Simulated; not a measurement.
# FeB: energy against volume, part 2 of 2

This session on FeB sets out to follow energy and moments against volume.

DFT PBE, scalar-relativistic, plane waves, PAW. The steps go on from the part before.

## 6. V/V0 = 0.96, start: antiferromagnetic in the cell, signs +-

File input.yaml:

```yaml
crystal:
  lattice:
    - [1.4328210945, -3.7406471795, 0.0]
    - [1.4328210945, 3.7406471795, 0.0]
    - [0.0, 0.0, 2.8812963024]
  atoms:
    - { symbol: Fe, position: [0.85423014, 0.14576986, 0.75], spin: 4.0 }
    - { symbol: Fe, position: [0.14576986, 0.85423014, 0.25], spin: -4.0 }
    - { symbol: B, position: [0.56660974, 0.43339026, 0.75] }
    - { symbol: B, position: [0.43339026, 0.56660974, 0.25] }
basis:
  ecutwfc: 420
kpoints:
  mp_grid: { grid: [16, 16, 14] }
hamiltonian:
  xc: pbe
scf:
  occupations: { method: gaussian, width: 0.1 }
  lower_state_search: "off"
output:
  forces: true
  stress: true
  eigenvalues: true
  populations: true
magnetization:
  spin_polarized: true
```

On the command line:

```sh
$ dft run input.yaml --threads 1 --pin off --max-ram 2560MiB --backend cpu --events-out ev --progress --plain --runs-dir out
```

Log:

```text
Warning: RAYON_NUM_THREADS=1 ignored (pool sized by the plan → 1); use --threads N
Engine: dft, aarch64-unknown-linux-gnu
Pseudopotentials: kind: paw
Pseudopotential: Fe, paw, valence charge 16, recommended cutoff 420 eV (normal), Fe.paw
Pseudopotential: B, paw, valence charge 3, recommended cutoff 420 eV (normal), B.paw
Functional definition: PBE
  parameter kappa = 0.804
  parameter beta = 0.06672455060314922
  exchange = pbe_x(kappa = kappa, mu = beta*pi^2/3)
  correlation = pbe_c(beta = beta)
Crystal: 4 atoms, lattice volume = 30.886 Å³
Basis set: ecut = 420 eV, 621 PW (Γ), exchange–correlation on 54×54×40 points (8 copies of the dense FFT grid, shifted against one another)
Bands: 28, of which v1, the nominal top of the filled ones, is band 19 counted from 1 (18 counted from 0)
Symmetry: 4 space group operations
Space group: Amm2 (ITA 38), of the structure as read, at distance tolerance 3.1e-5 Å
Magnetic group: BNS 63.460 (UNI 558), of the structure as read, at distance tolerance 3.1e-5 Å
k-points: 584 of 3584 (time reversal used)
Non-local potential: Fe, projectors of the file, l = 0: 3, l = 1: 2, l = 2: 3, l = 3: 1
Non-local potential: B, projectors of the file, l = 0: 2, l = 1: 2, l = 2: 1
PAW form: soft (Blöchl's): semilocal exchange-correlation on the pseudo side does not see the compensation charge
PAW one-centre angular grid: Fe, 590 points (default); XC on 64 Gauss nodes
PAW one-centre angular grid: B, 110 points (default); XC on 64 Gauss nodes
Initial density: superposition of atomic densities (chi_scale 0.1, normalization cell)
Starting moments: Σ|m| = 8 μB on 2 of 4 sites
Starting magnetic order: antiferromagnet; an inversion exchanges its spin sublattices: spin-degenerate at every k-point
Initial wavefunctions: pseudopotential atomic-orbital guess
Functional: x = pbe(κ = 0.804, μ = 0.2195149727645171), c = pbe(β = 0.06672455060314922)
SCF iter   1: F=—  HF=-9273.934524 eV  |F-HF|=—  |Δ(HF+E_count)|=         —  Δρ=1.44e-1 (↑1.44e-1 ↓1.44e-1)  dr2=7.36e0  dr2_m=4.24e0  M=-0.000 μB ∫|m|=5.095 μB  β_m=0.30  ethr=3.10e-3  ⟨swp⟩=5.0  Hψ=119863  notcnv=0  defer=1001
preconditioner: auto → Kerker (q_TF=auto, 2.824 Å⁻¹)  [metal: Δε(μ)=0.009 eV  Ē_g=10.659 eV  σ=0.100 eV  W_gap=0.05  n_scr=12 (ndim 8)  ℏωp=31.3 eV  f_vac=0.000  D(μ)=2.20/eV (n_scr^D=26)]
spin=Collinear: Kerker preconditioning applied to the charge; magnetization (m = ρ↑ − ρ↓) channel mixes plain (no charge-response kernel on spin).
SCF iter   2: F=—  HF=-9272.851738 eV  |F-HF|=—  |Δ(HF+E_count)|=    1.08e0  Δρ=1.28e-1 (↑1.28e-1 ↓1.28e-1)  dr2=1.12e0  dr2_m=4.48e0  M=0.000 μB ∫|m|=4.992 μB  β_m=0.30  ethr=3.10e-3  ⟨swp⟩=3.1  Hψ=61445  notcnv=0  defer=3790
Mixer restart at iter 2: flushing history
spin-set hold released at iteration 2 (the charge has settled, or the pull on large starting moments outlasts its swing): the magnetisation degrees of freedom join the quasi-Newton model from the next iteration; the mixer history was flushed
SCF iter   3: F=—  HF=-9273.109591 eV  |F-HF|=—  |Δ(HF+E_count)|=   2.58e-1  Δρ=1.07e-1 (↑1.07e-1 ↓1.07e-1)  dr2=3.56e-1  dr2_m=3.21e0  M=-0.000 μB ∫|m|=4.643 μB  β_m=0.51  ethr=2.95e-3  ⟨swp⟩=2.0  Hψ=38836  notcnv=0  defer=3798
SCF iter   4: F=—  HF=-9274.046831 eV  |F-HF|=—  |Δ(HF+E_count)|=   9.37e-1  Δρ=4.86e-2 (↑4.86e-2 ↓4.86e-2)  dr2=3.70e-1  dr2_m=5.39e-1  M=0.000 μB ∫|m|=3.472 μB  β_m=0.62  ethr=9.38e-4  ⟨swp⟩=3.0  Hψ=70666  notcnv=0  defer=3850
SCF iter   5: F=—  HF=-9274.183798 eV  |F-HF|=—  |Δ(HF+E_count)|=   1.37e-1  Δρ=2.04e-2 (↑2.02e-2 ↓2.04e-2)  dr2=3.53e-1  dr2_m=3.31e-2  M=-0.001 μB ∫|m|=2.681 μB  β_m=0.63  ethr=9.38e-4  ⟨swp⟩=3.0  Hψ=61254  notcnv=0  defer=3928
SCF iter   6: F=—  HF=-9274.139255 eV  |F-HF|=—  |Δ(HF+E_count)|=   4.45e-2  Δρ=4.33e-3 (↑4.33e-3 ↓3.93e-3)  dr2=4.86e-3  dr2_m=2.69e-3  M=0.003 μB ∫|m|=2.494 μB  β_m=0.81  ethr=9.30e-4  ⟨swp⟩=2.0  Hψ=46270  notcnv=0  defer=3896
SCF iter   7: F=—  HF=-9274.146459 eV  |F-HF|=—  |Δ(HF+E_count)|=   7.20e-3  Δρ=5.45e-3 (↑5.08e-3 ↓5.45e-3)  dr2=2.69e-2  dr2_m=8.92e-4  M=-0.019 μB ∫|m|=2.454 μB  β_m=0.81  ethr=1.28e-5  ⟨swp⟩=2.0  Hψ=52971  notcnv=0  defer=3880
SCF iter   8: F=—  HF=-9274.148388 eV  |F-HF|=—  |Δ(HF+E_count)|=   1.93e-3  Δρ=7.32e-3 (↑7.32e-3 ↓7.04e-3)  dr2=5.69e-2  dr2_m=1.10e-3  M=0.030 μB ∫|m|=2.440 μB  β_m=0.64  ethr=1.28e-5  ⟨swp⟩=2.1  Hψ=52974  notcnv=0  defer=3880
SCF iter   9: F=—  HF=-9274.145857 eV  |F-HF|=—  |Δ(HF+E_count)|=   2.53e-3  Δρ=3.24e-3 (↑3.24e-3 ↓2.73e-3)  dr2=9.84e-3  dr2_m=2.40e-4  M=0.013 μB ∫|m|=2.423 μB  β_m=0.78  ethr=1.28e-5  ⟨swp⟩=2.1  Hψ=35825  notcnv=0  defer=3880
SCF iter  10: F=—  HF=-9274.145455 eV  |F-HF|=—  |Δ(HF+E_count)|=   4.02e-4  Δρ=8.22e-4 (↑8.22e-4 ↓5.33e-4)  dr2=5.03e-4  dr2_m=2.03e-5  M=0.003 μB ∫|m|=2.410 μB  β_m=0.89  ethr=1.28e-5  ⟨swp⟩=1.0  Hψ=28872  notcnv=0  defer=3880
SCF iter  11: F=—  HF=-9274.145451 eV  |F-HF|=—  |Δ(HF+E_count)|=   3.99e-6  Δρ=9.04e-5 (↑9.04e-5 ↓6.64e-5)  dr2=4.78e-6  dr2_m=5.99e-7  M=0.000 μB ∫|m|=2.403 μB  β_m=0.95  ethr=1.32e-6  ⟨swp⟩=1.1  Hψ=28947  notcnv=0  defer=3880
SCF iter  12: F=—  HF=-9274.145449 eV  |F-HF|=—  |Δ(HF+E_count)|=   1.89e-6  Δρ=2.17e-5 (↑2.17e-5 ↓1.88e-5)  dr2=3.98e-7  dr2_m=2.37e-8  M=0.000 μB ∫|m|=2.402 μB  β_m=0.88  ethr=1.26e-8  ⟨swp⟩=2.2  Hψ=38751  notcnv=0  defer=3880
SCF iter  13: F=—  HF=-9274.145449 eV  |F-HF|=—  |Δ(HF+E_count)|=   7.66e-9  Δρ=9.66e-6 (↑9.66e-6 ↓8.65e-6)  dr2=1.01e-7  dr2_m=2.11e-9  M=0.000 μB ∫|m|=2.402 μB  β_m=0.88  ethr=2.63e-10  ⟨swp⟩=9.7  Hψ=151445  notcnv=0
SCF iter  14: F=-9274.145449 eV  HF=-9274.145449 eV  |F-HF|=3.34e-9  |Δ(HF+E_count)|=   4.10e-9  Δρ=1.87e-6 (↑1.82e-6 ↓1.87e-6)  dr2=3.83e-9  dr2_m=8.53e-11  M=-0.000 μB ∫|m|=2.402 μB  ethr=2.63e-10  ⟨swp⟩=3.1  Hψ=82607  notcnv=0
SCF 1 converged in 14 iterations: F = -9274.145449 eV  dr2 = 3.83e-9
SCF converged after 14 iterations
Magnetization: -0.0000 μB (19.0000 up, 19.0000 down)
Absolute magnetization: 2.4028 μB (∫|ρ↑−ρ↓|, with the PAW one-centre terms)
Spin contamination: 0.9254 ħ² per cell (⟨S²⟩ above its minimum at these occupations)
Per-site moments (μB) at R_I (Å): [(1.093346064017202, 0.8730168653871051), (-1.0933591569504177, 0.8730168653871051), (-3.6141281748467587e-6, 0.7226155383703552), (4.391816798575815e-6, 0.7226155383703552)]
Free energy (F): -9274.145449 eV
Harris-Foulkes:  -9274.145449 eV  (|F-HF|=3.34e-9)
Internal energy: -9274.128731 eV  (E = F + TS)
E sigma→0 (E₀):  -9274.137090 eV
Entropy (-TS):   -0.016718 eV (-4.179 meV/atom)
Fermi energy:    19.033997 eV
--- Per-component energies (eV) ---
  E_band       = -353.441444
  E_kinetic    = 813.219630
  E_local      = -4439.667453  (includes V_loc(G=0)·N_el)
  E_nonlocal   = 451.728392
  E_hartree    = 1902.111646
  E_xc         = -305.784109
  E_vxc        = -387.715208  (∫ρ·V_xc dr)
  E_paw        = -2885.196706  (= ΣΔE_a)
  E_vpaw       = -595.232580  (= ΣTr[D̂ρ^β])
  E_aug_tail   = 0.001470  (compensation charges beyond the density's cutoff)
  E_ewald      = -4810.541603
  E_smearing   = -0.016718  (= −TS)
  E_closure    = -0.000000  (closes the sum)
  Σ components = -9274.145449   (vs F -9274.145449, Δ=0.00e0)
--- Forces (eV/Å), atoms counted from 1 ---
  atom   1  Fe    -0.00000000    -1.06640185     0.00000000
  atom   2  Fe     0.00000000     1.06640218    -0.00000000
  atom   3  B     -0.00000000    -0.58994540     0.00000000
  atom   4  B      0.00000000     0.58995560    -0.00000000
  max |Σ_I F_I| component: 1.05e-5 eV/Å
--- Stress (GPa, compression-positive) ---
        8.799127       0.000000      -0.000000
        0.000000       5.682195       0.000000
       -0.000000       0.000000      15.561086
  P = ⅓ Tr σ = 10.0141 GPa (100.141 kbar)
--- Band table (eV; the first three rows and the last of 1168) ---
  k-point 0 ↑: bands = ["-68.7012", "-67.3847", "-34.8088", "-34.7934", "-34.7137", "-33.5122", "-33.4738", "-33.4474", "5.0269", "11.8015", "14.6566", "14.9934", "15.3311", "15.4279", "16.9148", "17.5361", "17.6937", "18.0575", "18.5958", "18.8555", "19.3482", "22.3278", "23.2383", "25.0034", "27.6957", "28.2325", "29.2786", "32.2634"]
  k-point 1 ↑: bands = ["-68.7009", "-67.3845", "-34.8116", "-34.7931", "-34.7129", "-33.5125", "-33.4735", "-33.4507", "5.1057", "11.8616", "14.4618", "14.8316", "15.2922", "15.6243", "16.8011", "17.3230", "17.8697", "18.1134", "18.6051", "18.8676", "19.3805", "22.3241", "23.2759", "25.1763", "27.9187", "27.9894", "29.3793", "32.4398"]
  k-point 2 ↑: bands = ["-68.7002", "-67.3839", "-34.8196", "-34.7921", "-34.7107", "-33.5133", "-33.4727", "-33.4600", "5.3402", "12.0276", "13.7455", "14.9124", "15.1962", "15.8280", "16.5466", "16.9685", "18.1209", "18.1953", "18.6372", "18.9138", "19.4899", "22.2790", "23.3918", "25.6361", "27.4411", "28.5649", "29.5385", "31.2893"]
  k-point 583 ↓: bands = ["-68.6959", "-67.3806", "-34.8752", "-34.7866", "-34.7098", "-33.5087", "-33.5019", "-33.4687", "9.1036", "9.1077", "13.2207", "13.3059", "15.8989", "16.1491", "16.3289", "16.8817", "17.2739", "18.0636", "18.2165", "18.5013", "19.4910", "20.1271", "25.2271", "25.3644", "29.7957", "29.9501", "31.2306", "31.3413"]
--- Löwdin populations: 4 sites ---
  site symbol       q [e]    m [muB]
     0     Fe     15.3829     1.1410
     1     Fe     15.3829    -1.1410
     2      B      3.5227     0.0010
     3      B      3.5227    -0.0010
  spilling = 0.004967 (of n_electrons = 38.000000)
```

It took 3.2 min on 1 thread of Arm Neoverse V1, shared host; peak memory 1.1 GiB.

This run gives -2318.5343 eV/atom at zero smearing, pressure 10.01 GPa, largest force 1.066 eV/Å and no gap on the mesh. Site moments in spheres: Fe +1.09, Fe -1.09 μB; cell moment 0.00 μB.

## 7. V/V0 = 1, start: antiferromagnetic in the cell, signs +-

Changes to input.yaml since step 6:

```diff
@@ -2,5 +2,5 @@
   lattice:
-    - [1.4328210945, -3.7406471795, 0.0]
-    - [1.4328210945, 3.7406471795, 0.0]
-    - [0.0, 0.0, 2.8812963024]
+    - [1.45245122, -3.79189529, 0.0]
+    - [1.45245122, 3.79189529, 0.0]
+    - [0.0, 0.0, 2.92077102]
   atoms:
@@ -24,2 +24,6 @@
   populations: true
+  write_density: true
+  write_potential: true
+  elf: true
+  volumetric_format: npy
 magnetization:
```

On the command line:

```sh
$ dft run input.yaml --threads 1 --pin off --max-ram 2560MiB --backend cpu --events-out ev --progress --plain --runs-dir out
```

Log:

```text
Warning: RAYON_NUM_THREADS=1 ignored (pool sized by the plan → 1); use --threads N
Engine: dft, aarch64-unknown-linux-gnu
Pseudopotentials: kind: paw
Pseudopotential: Fe, paw, valence charge 16, recommended cutoff 420 eV (normal), Fe.paw
Pseudopotential: B, paw, valence charge 3, recommended cutoff 420 eV (normal), B.paw
Functional definition: PBE
  parameter kappa = 0.804
  parameter beta = 0.06672455060314922
  exchange = pbe_x(kappa = kappa, mu = beta*pi^2/3)
  correlation = pbe_c(beta = beta)
Crystal: 4 atoms, lattice volume = 32.173 Å³
Basis set: ecut = 420 eV, 621 PW (Γ), exchange–correlation on 60×60×40 points (8 copies of the dense FFT grid, shifted against one another)
Bands: 28, of which v1, the nominal top of the filled ones, is band 19 counted from 1 (18 counted from 0)
Symmetry: 4 space group operations
Space group: Amm2 (ITA 38), of the structure as read, at distance tolerance 3.2e-5 Å
Magnetic group: BNS 63.460 (UNI 558), of the structure as read, at distance tolerance 3.2e-5 Å
k-points: 584 of 3584 (time reversal used)
Non-local potential: Fe, projectors of the file, l = 0: 3, l = 1: 2, l = 2: 3, l = 3: 1
Non-local potential: B, projectors of the file, l = 0: 2, l = 1: 2, l = 2: 1
PAW form: soft (Blöchl's): semilocal exchange-correlation on the pseudo side does not see the compensation charge
PAW one-centre angular grid: Fe, 590 points (default); XC on 64 Gauss nodes
PAW one-centre angular grid: B, 110 points (default); XC on 64 Gauss nodes
Initial density: superposition of atomic densities (chi_scale 0.1, normalization cell)
Starting moments: Σ|m| = 8 μB on 2 of 4 sites
Starting magnetic order: antiferromagnet; an inversion exchanges its spin sublattices: spin-degenerate at every k-point
Initial wavefunctions: pseudopotential atomic-orbital guess
Functional: x = pbe(κ = 0.804, μ = 0.2195149727645171), c = pbe(β = 0.06672455060314922)
SCF iter   1: F=—  HF=-9273.944530 eV  |F-HF|=—  |Δ(HF+E_count)|=         —  Δρ=1.33e-1 (↑1.33e-1 ↓1.33e-1)  dr2=6.79e0  dr2_m=3.76e0  M=0.000 μB ∫|m|=5.250 μB  β_m=0.30  ethr=3.10e-3  ⟨swp⟩=5.1  Hψ=119427  notcnv=0  defer=777
preconditioner: auto → Kerker (q_TF=auto, 2.805 Å⁻¹)  [metal: Δε(μ)=0.002 eV  Ē_g=10.306 eV  σ=0.100 eV  W_gap=0.01  n_scr=12 (ndim 8)  ℏωp=30.7 eV  f_vac=0.000  D(μ)=2.35/eV (n_scr^D=26)]
spin=Collinear: Kerker preconditioning applied to the charge; magnetization (m = ρ↑ − ρ↓) channel mixes plain (no charge-response kernel on spin).
SCF iter   2: F=—  HF=-9272.973587 eV  |F-HF|=—  |Δ(HF+E_count)|=   9.71e-1  Δρ=1.19e-1 (↑1.19e-1 ↓1.19e-1)  dr2=9.94e-1  dr2_m=4.03e0  M=-0.000 μB ∫|m|=5.134 μB  β_m=0.30  ethr=3.10e-3  ⟨swp⟩=3.1  Hψ=59851  notcnv=0  defer=3760
Mixer restart at iter 2: flushing history
spin-set hold released at iteration 2 (the charge has settled, or the pull on large starting moments outlasts its swing): the magnetisation degrees of freedom join the quasi-Newton model from the next iteration; the mixer history was flushed
SCF iter   3: F=—  HF=-9273.214956 eV  |F-HF|=—  |Δ(HF+E_count)|=   2.41e-1  Δρ=1.00e-1 (↑1.00e-1 ↓1.00e-1)  dr2=3.22e-1  dr2_m=2.91e0  M=0.000 μB ∫|m|=4.797 μB  β_m=0.50  ethr=2.61e-3  ⟨swp⟩=2.0  Hψ=38029  notcnv=0  defer=3760
SCF iter   4: F=—  HF=-9274.067010 eV  |F-HF|=—  |Δ(HF+E_count)|=   8.52e-1  Δρ=4.55e-2 (↑4.55e-2 ↓4.55e-2)  dr2=3.12e-1  dr2_m=5.04e-1  M=-0.000 μB ∫|m|=3.678 μB  β_m=0.62  ethr=8.48e-4  ⟨swp⟩=3.0  Hψ=71163  notcnv=0  defer=3812
SCF iter   5: F=—  HF=-9274.215922 eV  |F-HF|=—  |Δ(HF+E_count)|=   1.49e-1  Δρ=2.01e-2 (↑2.01e-2 ↓2.00e-2)  dr2=3.69e-1  dr2_m=3.16e-2  M=0.000 μB ∫|m|=2.887 μB  β_m=0.62  ethr=8.21e-4  ⟨swp⟩=3.0  Hψ=60603  notcnv=0  defer=3888
SCF iter   6: F=—  HF=-9274.169598 eV  |F-HF|=—  |Δ(HF+E_count)|=   4.63e-2  Δρ=4.03e-3 (↑3.92e-3 ↓4.03e-3)  dr2=4.75e-3  dr2_m=2.51e-3  M=-0.001 μB ∫|m|=2.709 μB  β_m=0.81  ethr=8.21e-4  ⟨swp⟩=2.0  Hψ=46705  notcnv=0  defer=3874
SCF iter   7: F=—  HF=-9274.175562 eV  |F-HF|=—  |Δ(HF+E_count)|=   5.96e-3  Δρ=3.37e-3 (↑3.37e-3 ↓3.29e-3)  dr2=8.39e-3  dr2_m=5.67e-4  M=0.006 μB ∫|m|=2.668 μB  β_m=0.91  ethr=1.25e-5  ⟨swp⟩=2.0  Hψ=47965  notcnv=0  defer=3862
SCF iter   8: F=—  HF=-9274.181959 eV  |F-HF|=—  |Δ(HF+E_count)|=   6.40e-3  Δρ=1.07e-2 (↑1.01e-2 ↓1.07e-2)  dr2=1.31e-1  dr2_m=2.43e-3  M=-0.052 μB ∫|m|=2.637 μB  β_m=0.54  ethr=1.25e-5  ⟨swp⟩=2.0  Hψ=53483  notcnv=0  defer=3862  recentre
SCF iter   9: F=—  HF=-9274.175333 eV  |F-HF|=—  |Δ(HF+E_count)|=   6.63e-3  Δρ=5.56e-4 (↑5.56e-4 ↓4.17e-4)  dr2=1.14e-4  dr2_m=4.03e-5  M=0.001 μB ∫|m|=2.628 μB  β_m=0.77  ethr=1.25e-5  ⟨swp⟩=2.0  Hψ=53226  notcnv=0  defer=3862
SCF iter  10: F=—  HF=-9274.175470 eV  |F-HF|=—  |Δ(HF+E_count)|=   1.37e-4  Δρ=2.15e-4 (↑2.08e-4 ↓2.15e-4)  dr2=2.83e-5  dr2_m=3.94e-6  M=-0.000 μB ∫|m|=2.619 μB  β_m=0.88  ethr=3.01e-7  ⟨swp⟩=2.0  Hψ=51365  notcnv=0  defer=3860
SCF iter  11: F=—  HF=-9274.175478 eV  |F-HF|=—  |Δ(HF+E_count)|=   7.91e-6  Δρ=4.61e-5 (↑4.61e-5 ↓3.02e-5)  dr2=6.42e-7  dr2_m=2.65e-7  M=0.000 μB ∫|m|=2.617 μB  β_m=0.94  ethr=7.45e-8  ⟨swp⟩=2.2  Hψ=40271  notcnv=0  defer=3860
SCF iter  12: F=—  HF=-9274.175478 eV  |F-HF|=—  |Δ(HF+E_count)|=   6.59e-7  Δρ=2.22e-5 (↑2.18e-5 ↓2.22e-5)  dr2=4.42e-7  dr2_m=1.83e-8  M=-0.000 μB ∫|m|=2.616 μB  β_m=0.94  ethr=1.69e-9  ⟨swp⟩=2.1  Hψ=50801  notcnv=0  defer=3860
iter 13 met the thresholds in force, and the SCF goes on: an eigenvalue changes by 0.75 meV, over its tolerance of 0.50 meV (output.eigenvalues, Limitations)
SCF iter  13: F=-9274.175478 eV  HF=-9274.175478 eV  |F-HF|=1.59e-8  |Δ(HF+E_count)|=   3.61e-8  Δρ=4.80e-6 (↑3.31e-6 ↓4.80e-6)  dr2=1.62e-8  dr2_m=4.80e-10  M=-0.000 μB ∫|m|=2.616 μB  β_m=0.90  ethr=2.63e-10  ⟨swp⟩=11.7  Hψ=217791  notcnv=0
```

It took 3.1 min on 1 thread of Arm Neoverse V1, shared host.

Time ran out before the run ended; nothing from it is used below.

## 8. What the volume changes

The cell is scaled evenly at fixed fractional positions; V0 is the volume of the base cell. Start: antiferromagnetic in the cell, signs +-. The moments by site are integrated in spheres around the atoms, sized by the neighbour distance.

| V/V0 | energy above the lowest (meV/atom) | pressure (GPa) | cell moment (μB) | site moments (μB) |
| --- | --- | --- | --- | --- |
| 0.80 | 379 | 97.0 | 0.00 | Fe +0.75, Fe -0.75 |
| 0.86 | 153 | 55.1 | 0.00 | Fe +0.87, Fe -0.87 |
| 0.92 | 34.7 | 25.1 | 0.00 | Fe +1.00, Fe -1.00 |
| 0.96 | 0.00 | 10.0 | 0.00 | Fe +1.09, Fe -1.09 |

Stopped at the time limit and not shown: V/V0 = 1.04; V/V0 = 1.1; V/V0 = 1.18.

## 9. Summary of results

This closing draws on all 2 parts.

| quantity | value |
| --- | --- |
| lowest point, start “antiferromagnetic in the cell, signs +-” | V/V0 = 0.96 |

For the start “antiferromagnetic in the cell, signs +-” the lowest point lies at V/V0 = 0.96, at the edge of the range, so the minimum is not bracketed. The largest site moment goes from 0.75 μB at the smallest volume to 1.09 μB at the largest, growing as the bands narrow. 
